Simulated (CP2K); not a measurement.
TiPd under changes of volume

One of the cells (16.079 Å³/atom); the others are scaled copies at fixed shape and fractional positions:

```xyz
2
Lattice="3.1800 0.0000 0.0000 0.0000 3.1800 0.0000 0.0000 0.0000 3.1800" Properties=species:S:1:pos:R:3 pbc="T T T"
Pd    0.0000    0.0000    0.0000
Ti    1.5900    1.5900    1.5900
```

| Quantity | Value |
| --- | --- |
| Program | CP2K 2026.2 |
| Functional | LDA |
| Potentials or basis | GTH_POTENTIALS Pd GTH-PADE-q18, Ti GTH-PADE-q12; TZVP-MOLOPT-PBE-GTH basis |
| Density cutoff | 6803 eV |
| k mesh | 8 × 8 × 8 |
| Occupations | fermi-dirac, width 0.0259 eV |
| Spin | no spin polarisation |

```csv
volume (Å³/atom),energy over the lowest point (meV/atom),pressure (GPa)
15.114,0.00,-4.5
15.436,12.51,-8.0
15.757,31.68,-11.1
16.079,56.77,-13.9
16.400,87.11,-16.3
16.722,?,?
17.043,161.18,-20.4
```

Problem. What does the run at 16.722 Å³/atom give?

Solution. Energy over the lowest point 122.10 meV/atom; pressure -18.5 GPa.

Worked out: A Birch-Murnaghan fit of order 3 (a polynomial in V^(-2/3)) to the other rows has its minimum at 14.76 Å³/atom, just outside them, with B0 = V·E''(V) = 197 GPa and B' = 4.6. It gives 122.14 meV/atom at 16.722 Å³/atom, against the run's 122.10, and -dE/dV = -18.5 GPa, against -18.5.

Energies are extrapolated to zero smearing.

Caveats: the basis of atomic orbitals isn't converged, which shifts pressures, moduli and gaps.

Cost: 7 timed runs behind this (LDA single point; inputs of 2 atoms) took 71 s to 1.9 min of wall time each (median 77 s), on one thread of Arm Neoverse V1. Launch command: `OMP_NUM_THREADS=1 cp2k.psmp -i tipd_eos.inp -o tipd_eos.out`. The hosts were shared with other jobs, which can slow a run.
